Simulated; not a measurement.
## ThIr₂: relaxation

Run with:

```bash
dft run input.yaml --threads 2 --pin off --max-ram 2560MiB --backend cpu --events-out ev --progress --plain --runs-dir out
```

The input file (plane waves):

```yaml
crystal:
  lattice:
    - [0.0, 3.8647575, 3.8647575]
    - [3.8647575, 0.0, 3.8647575]
    - [3.8647575, 3.8647575, 0.0]
  atoms:
    - { symbol: Ir, position: [0.625, 0.625, 0.625], spin: 1, spin_axis: [0.70711, 0.70711, 0.0] }
    - { symbol: Ir, position: [0.125, 0.625, 0.625], spin: 1, spin_axis: [0.70711, 0.70711, 0.0] }
    - { symbol: Ir, position: [0.625, 0.625, 0.125], spin: 1, spin_axis: [0.70711, 0.70711, 0.0] }
    - { symbol: Ir, position: [0.625, 0.125, 0.625], spin: 1, spin_axis: [0.70711, 0.70711, 0.0] }
    - { symbol: Th, position: [0.0, 0.0, 0.0] }
    - { symbol: Th, position: [0.25, 0.25, 0.25] }
  symmetry: { tolerance: 0.0003 }
kpoints:
  mp_grid: { grid: [6, 6, 6], shift: [0, 0, 0] }
magnetization:
  noncollinear: true
  spin_orbit: true
scf:
  occupations: { method: fermi_dirac }
  lower_state_search: "off"
hamiltonian:
  pseudopotentials: { kind: paw_fr }
  xc: pbe
basis:
  ecutwfc: 420
  fft_grid_basis: typed
relax:
  max_steps: 40
  cell: { p_target: 0.0 }
output:
  forces: true
  stress: true
  eigenvalues: true
  bader: true
  populations: true
  elf: true
  write_potential: true
  volumetric_format: npy
  dos:
    e_range: [-12, 8]
    de: 0.05
    projected: { site_lists: { Ir: [Ir], Th: [Th] } }
    method: { smearing: { sigma: 0.1, scheme: gaussian } }
checkpoint:
  read: saved_state
```

Origin of the cell: a database entry, scaled a little.

The smearing width isn't typed, so it takes its default of 0.1 eV.

The saved state is a converged single point of the same cell.

Steps («new basis» is an SCF on plane waves selected anew at the same cell):

```
step  ΔF (meV/atom)  max force component (eV/Å)  P (GPa)  volume (Å³)  SCF iterations   step was
   1            0.0                       0.000    -1.28       115.45              12   accepted
   2            2.4                       0.000     3.29       112.91               7   rejected
   3           -0.5                       0.000    -0.04       114.73               9   accepted
   4           -0.5                       0.000    -0.03       114.73               4  new basis
```

Step 1, with forces in eV/Å:

```xyz
6
Lattice="0.000 3.865 3.865 3.865 0.000 3.865 3.865 3.865 0.000" Properties=species:S:1:pos:R:3:forces:R:3 pbc="T T T" step=1
Ir    4.831    4.831    4.831    0.000    0.000    0.000
Ir    4.831    2.899    2.899    0.000    0.000    0.000
Ir    2.899    2.899    4.831    0.000    0.000    0.000
Ir    2.899    4.831    2.899    0.000    0.000    0.000
Th    0.000    0.000    0.000    0.000    0.000    0.000
Th    1.932    1.932    1.932    0.000    0.000    0.000
```

Step 4, with forces in eV/Å:

```xyz
6
Lattice="0.000 3.857 3.857 3.857 0.000 3.857 3.857 3.857 0.000" Properties=species:S:1:pos:R:3:forces:R:3 pbc="T T T" step=4
Ir    4.821    4.821    4.821    0.000    0.000    0.000
Ir    4.821    2.893    2.893    0.000    0.000    0.000
Ir    2.893    2.893    4.821    0.000    0.000    0.000
Ir    2.893    4.821    2.893    0.000    0.000    0.000
Th    0.000    0.000    0.000    0.000    0.000    0.000
Th    1.928    1.928    1.928    0.000    0.000    0.000
```

```yaml
Free_energy_lowered_by: 0.5 meV/atom
Volume_change: -0.63 %
Final_pressure: -0.03 GPa
Relaxation_steps_listed: 4
```

Caveats: a starting moment was lost; no moments, though an odd count or open d shells may carry them; the relaxation held the start's symmetry, so the end may be a saddle point.

It ran for 12 min on 2 threads of Arm Neoverse V2 (shared host), peak memory 1.6 GiB, from a saved density.
